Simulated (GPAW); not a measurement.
Set up this calculation in GPAW 26.7.0, as an ASE script.

* Task: electron localisation function
* Functional: vdW-DF-cx
* Potentials or basis: GPAW PAW data sets (gpaw-data 1.2.1)
* Cutoff: 800 eV
* Basis: pw
* k mesh: 8 × 8 × 8
* Occupations: fermi-dirac, width 0.05 eV
* Spin: no spin polarisation
* Maxiter: 150

The structure of LaAs lies in POSCAR:

```
LaAs
1.0
    0.0000000000      3.0755000000      3.0755000000
    3.0755000000      0.0000000000      3.0755000000
    3.0755000000      3.0755000000      0.0000000000
La As
1 1
Direct
    0.5000000000      0.5000000000      0.5000000000
    0.0000000000      0.0000000000      0.0000000000
```

These files were run (other wordings do the same):

run.py

```python
from ase.dft.bandgap import bandgap
from ase.io import read, write
from ase.units import Bohr
from gpaw import GPAW, PW
from gpaw.elf import elf_from_dft_calculation

atoms = read('POSCAR')

calc = GPAW(mode=PW(800),
            xc={'name': 'vdW-DF-cx', 'backend': 'libvdwxc'},
            kpts={'size': (8, 8, 8), 'gamma': True},
            occupations={'name': 'fermi-dirac', 'width': 0.05},
            nbands=20,
            convergence={'density': 1e-05, 'energy': 1e-05},
            maxiter=150,
            txt='gpaw.txt')
atoms.calc = calc
energy = atoms.get_potential_energy()
forces = atoms.get_forces()
calc.write('gs.gpw')
write('result.traj', atoms)
print(f'Energy: {energy:.6f} eV')
print('Forces (eV/A):')
print(forces.round(4))
print('Fermi level:', round(calc.get_fermi_level(), 4), 'eV')
print(f'Gap: {bandgap(calc)[0]:.4f} eV, direct: {bandgap(calc, direct=True)[0]:.4f} eV')

# fields on the real-space grid
write('density.cube', atoms, data=calc.get_pseudo_density() * Bohr**3)
write('potential.cube', atoms, data=calc.get_electrostatic_potential())
write('elf.cube', atoms, data=elf_from_dft_calculation(calc).data)
```

Potentials or basis: GPAW PAW data sets (gpaw-data 1.2.1), pw.

Run with:

```sh
$ OMP_NUM_THREADS=1 python run.py
```

Results of the run:

```yaml
Band_gap_on_the_k_mesh: none (metal or under the smearing width)
```

Caveat: one-centre terms of the f shell are cut off; the PAW data sets were made with another functional, which shifts forces and pressure a little.

Wall time 33 s on 1 thread of Arm Neoverse V2, on a shared host, peak memory 0.27 GiB.
